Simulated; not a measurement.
Bi2SO2:

```
CELL_PARAMETERS angstrom
3.87730 0.00000 0.00000
0.00000 11.96369 0.00000
0.00000 0.00000 3.84260
ATOMIC_POSITIONS crystal
Bi 0.08066 0.35612 0.00000
Bi 0.91934 0.64388 0.00000
Bi 0.58066 0.14388 0.50000
Bi 0.41934 0.85612 0.50000
S 0.50000 0.50000 0.50000
S 0.00000 0.00000 0.00000
O 0.05900 0.24911 0.50000
O 0.94100 0.75089 0.50000
O 0.55900 0.25089 0.00000
O 0.44100 0.74911 0.00000
```

The cell comes from a database or a generator and needn't be the stable form of this composition.

Base run:

| Property | Result |
| --- | --- |
| Program | unnamed code |
| Functional | PBEsol |
| Potentials or basis | built-in PAW |
| Cutoff | 420 eV |
| Density cutoff | 1680 eV |
| k mesh | 7 × 3 × 7 |
| Occupations | fermi-dirac, width 0.05 eV |
| Spin | no spin polarisation |

Its results: band gap on the k mesh 0.79 eV, indirect (least direct gap 1.14 eV); pressure -1.1 GPa; largest force 0.145 eV/Å.

Problem. The run is repeated on the same cell with these changes: functional from PBEsol to LDA. What comes out?

Solution. Band gap on the k mesh 0.79 eV, indirect (least direct gap 1.10 eV); pressure -4.0 GPa; largest force 0.104 eV/Å.

LDA binds more tightly than PBEsol, so the same cell stands under less pressure.

Caveats: spin-orbit coupling is left out, which as a rule narrows the gap of such compounds by several tenths of an eV; the PAW data sets come from PBE, with cores solved anew for the run's functional, which leaves a small shift of forces and pressure.

Not every run made on this cell is shown here.

Wall times with 10 atoms in the input: PBEsol band structure, 36 s on 4 threads of Arm Neoverse V2; LDA band structure, 39 s on 4 threads of Arm Neoverse V1. Launch command: `dft run input.yaml --threads 4 --pin off --max-ram 11264MiB --backend cpu --events-out ev --progress --plain --runs-dir out`. Each time covers all that its run computed. The hosts were shared with other jobs. The program was a development build.
